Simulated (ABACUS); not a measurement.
Crystal: HoAg.

```xyz
2
Lattice="3.6000 0.0000 0.0000 0.0000 3.6000 0.0000 0.0000 0.0000 3.6000" Properties=species:S:1:pos:R:3 pbc="T T T"
Ho    1.8000    1.8000    1.8000
Ag    0.0000    0.0000    0.0000
```

```yaml
Program: ABACUS 3.10.1
Task: single point
Functional: PBE
Potentials_or_basis: PseudoDojo NC SR 0.4.1 PBE standard, lanthanides 3+ (f in core)
Cutoff: 1116 eV
Density_cutoff: 4463 eV
Basis: plane waves
k_mesh: 7 × 7 × 7
Occupations: fermi-dirac, width 0.05 eV
Spin: collinear spin, ferromagnetic start
Starting_moments: "[1.0, 1.0] μB"
```

On this cell: largest force zero by symmetry; net moment 0.00 μB per cell; band gap on the k mesh none (metal or under the smearing width).

The same run follows on a disturbed copy (atoms moved at random, drawn with an rms of 0.05 Å):

```
Ho Ag
1.0
     3.60000    0.00000    0.00000
     0.00000    3.60000    0.00000
     0.00000    0.00000    3.60000
Ho Ag
1 1
Direct
  0.50417 0.50469 0.48644
  0.99268 0.99349 0.98663
```

Task: What does the disturbed cell give?

Result: The energy (extrapolated to zero smearing) moves by +2.2 meV/atom; largest force 0.154 eV/Å; net moment 0.00 μB per cell; band gap on the k mesh none (metal or under the smearing width).

Forces on the atoms (eV/Å):
```
Ho  -0.110 -0.108  0.002
Ag   0.110  0.108 -0.002
```

Caveats: the magnetic or orbital state may not be the lowest; all typed moments are zero, and the program then starts from 1 μB on every atom; spin-orbit coupling is left out, which moves the levels of the heavy elements; the 4f electrons are frozen in the core as for a trivalent ion, so they carry no moment and show no levels; there are fewer bands than atomic start orbitals, so a level may be missed at k points of high symmetry (some runs).

Timing: of two timed runs behind this (PBE single point; inputs of 2 atoms), the shorter needed 11 s of wall time and the longer 75 s, on 4 MPI ranks of Intel Xeon 6975P-C (Granite Rapids). Launch command: `OMP_NUM_THREADS=1 mpirun -np 4 abacus > log`. The hosts were shared, so the times are rough.
